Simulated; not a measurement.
Be₅Au: enthalpy against pressure

Be₅Au, F-43m, a = 6.072 Å. The structure is a COD entry; whether it is the stable form wasn't checked. The program: PBEsol, PAW, 420 eV, Γ-centred 10×10×10 mesh on 6 atoms, Gaussian smearing 0.10 eV; no spin polarisation. Cell and atoms are relaxed at each pressure, and no other structure is tried, so the rows at high pressure may lie past a change of phase. y is the enthalpy over the state at zero pressure; there V0 = 9.329 Å³/atom. The pressures are the targets, met within 0.07 GPa.

| P (GPa) | y (eV/atom) |
| --- | --- |
| -2.0 | -0.1173 |
| 0.0 | 0.0000 |
| 2.0 | 0.1157 |
| 5.0 | 0.2864 |
| 10.0 | 0.5643 |
| 20.0 | ? |
| 40.0 | 2.0980 |

Task: Fit y = c1 P + c2 P² + c3 P³ to the other rows, say what c1 and c2 mean, and predict the missing value.

Result: Least squares on the rows shown. y = 0.058226 P − 0.00019174 P² + 1.1834×10⁻⁶ P³. Since dH/dP = V, c1 is V0: 0.058226 eV/GPa × 160.2 = 9.328 Å³ against 9.329; c2 = −V0/(2B0) gives B0 = 152 GPa, where a Birch–Murnaghan fit to the volumes of the same runs (not shown) gives 146 GPa: a cubic over this range folds the higher terms into c2. At P = 20.0 the fit asked for gives 1.0973 eV/atom. The run gave 1.0984 eV/atom, so the fit is 0.0011 eV/atom too low, 0.05 % of the span of the series, against an rms of 0.00005 eV/atom on the fitted rows. With a term in P⁴ added, a fit to the same known rows predicts 1.0993 eV/atom, a smaller miss on the other side.

The mesh isn't the same in all rows (10×10×10, 12×12×12). Spin–orbit coupling is left out, which can shift energies with elements as heavy as these.

Run times: 7 of the runs behind this (inputs of 6 atoms) needed 11 to 27 s of wall time each (median 20 s), on one thread of Arm Neoverse V1 or Arm Neoverse V2. For example: PBEsol cell relaxation, 20 s. Launch command: `dft run input.yaml --threads 1 --pin off --max-ram 2560MiB --backend cpu --events-out ev --progress --plain --runs-dir out`. The hosts were shared, and the program was a development build.
